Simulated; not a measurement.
Runs of the program on Li2FeS2. It takes space group P-3m1 (No. 164, trigonal). The conventional cell has a = 3.806 Å, b = 3.806 Å, c = 6.085 Å, α = 90.00°, β = 90.00°, γ = 120.00°. Around Fe (site symmetry -3m) lie 6 S at 2.59 Å. S (site symmetry 3m) is surrounded by 4 Li at 2.35 to 2.54 Å and 3 Fe at 2.59 Å. Li (site symmetry 3m) has 4 S at 2.35 to 2.54 Å as nearest neighbours. The cell comes from a database or a generator and needn't be the stable form of this composition.

```tsv
task	level	spin	U	cell	hubbard projectors	double counting	gap on the mesh (eV)	pressure (GPa)	moment (μB)	relaxed volume (Å³/atom)	largest force (eV/Å)
single point	LDA+U	off	Fe d U = 3 eV	as given	ortho-atomic (the default)	fll (the default)	(a)	-11.6	-	-	1.32
relaxation of cell and atoms	revPBE+D3(BJ)	collinear, ferromagnetic start	-	relaxed	-	-	none	0.0	4.00	14.12	0.01
relaxation of cell and atoms	revPBE+D4	collinear, ferromagnetic start	-	relaxed	-	-	none	0.0	4.00	(b)	-
relaxation of cell and atoms	revPBE	collinear, ferromagnetic start	-	relaxed	-	-	none	0.0	4.00	15.76	-
```

Alike in all rows: potentials or basis built-in PAW; k mesh 6 × 6 × 4; cutoff (eV) 420; smearing fermi-dirac 0.05 eV.

Question: Fill in the values left out.

Answer: (a) 1.73; (b) 14.68.

Caveats: the PAW data sets come from PBE, with cores solved anew for the run's functional, which leaves a small shift of forces and pressure; the plane-wave basis is chosen anew once the cell has moved, so the energies of steps on either side of that aren't comparable (some runs); a cell with one magnetic atom can't hold antiferromagnetic order, which such compounds often take (some runs); pairwise dispersion overbinds metals, which lowers pressure and volume (some runs); forces of over 1 eV/Å show positions far from the minimum, so gaps and moduli don't describe the material at rest (some runs).

A k mesh can miss the band edges.

A gap of «none» marks a metal or a gap under the smearing width.

Wall-clock times with 5 atoms in the input: LDA+U single point, 2.9 s; revPBE cell relaxation, 20 s; revPBE+D3(BJ) cell relaxation, 21 s; revPBE+D4 cell relaxation, 22 s. They ran on 2 threads of Arm Neoverse V2. Launch command: `dft run input.yaml --threads 2 --pin off --max-ram 5632MiB --backend cpu --events-out ev --progress --plain --runs-dir out`. This isn't a like-for-like benchmark. The hosts were shared with other jobs. The program was a development build.
